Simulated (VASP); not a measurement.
Crystal: HfSi2.

```xyz
6
Lattice="1.8360 -7.2850 0.0000 1.8360 7.2850 0.0000 0.0000 0.0000 3.6410" Properties=species:S:1:pos:R:3 pbc="T T T"
Hf    1.8360    5.7406    0.9103
Hf    1.8360   -5.7406    2.7308
Si    1.8360   -3.6425    0.9103
Si    1.8360    3.6425    2.7308
Si    1.8360    0.8596    0.9103
Si    1.8360   -0.8596    2.7308
```

* Program: VASP 6.6.1
* Task: relaxation of cell and atoms
* Functional: BLYP
* Dispersion: D4
* Potentials or basis: VASP PAW PBE potentials, release 64 (Hf_pv, Si)
* Cutoff: 600 eV
* k mesh: 8 × 8 × 7
* Occupations: fermi-dirac, width 0.05 eV
* Spin: no spin polarisation

At the start: pressure 1.4 GPa; volume 16.23 Å³/atom.

Question: Where does the relaxation end?

Answer: Over 11 steps the energy falls by 11.7 meV/atom and the volume is 16.47 Å³/atom (+1.4 %); space group Cmcm (No. 63, to 0.05 Å).

The path:
```tsv
step	energy change (eV)	largest force (eV/Å)	pressure (GPa)	volume (Å³)
1	0.0000	0.7266	1.45	97.40
2	-0.0407	0.4037	-1.30	99.48
3	-0.0415	0.3534	-1.70	99.80
4	-0.0643	0.0332	0.21	98.52
5	-0.0643	0.0196	0.14	98.56
6	-0.0690	0.0681	0.13	98.62
7	-0.0694	0.0873	0.13	98.65
8	-0.0700	0.0282	-0.12	98.87
9	-0.0700	0.0201	-0.14	98.90
10	-0.0701	0.0170	0.11	98.73
11	-0.0701	0.0062	0.02	98.79
```

Final structure:
```
CELL_PARAMETERS angstrom
1.83426 -7.38218 0.00000
1.83426 7.38218 0.00000
0.00000 0.00000 3.64795
ATOMIC_POSITIONS crystal
Hf 0.10703 0.89297 0.25000
Hf 0.89297 0.10703 0.75000
Si 0.74962 0.25038 0.25000
Si 0.25038 0.74962 0.75000
Si 0.44685 0.55315 0.25000
Si 0.55315 0.44685 0.75000
```

Caveat: the PAW data sets were made with another functional, which shifts forces and pressure a little; pairwise dispersion overbinds metals, which lowers pressure and volume.

The BLYP+D4 cell relaxation behind this (6 atoms in its input) took 20 min (wall time) on one MPI rank of Intel Xeon 6975P-C (Granite Rapids). Command: `mpirun -np 1 vasp_std > vasp.out`. The host was shared, so the time is rough.
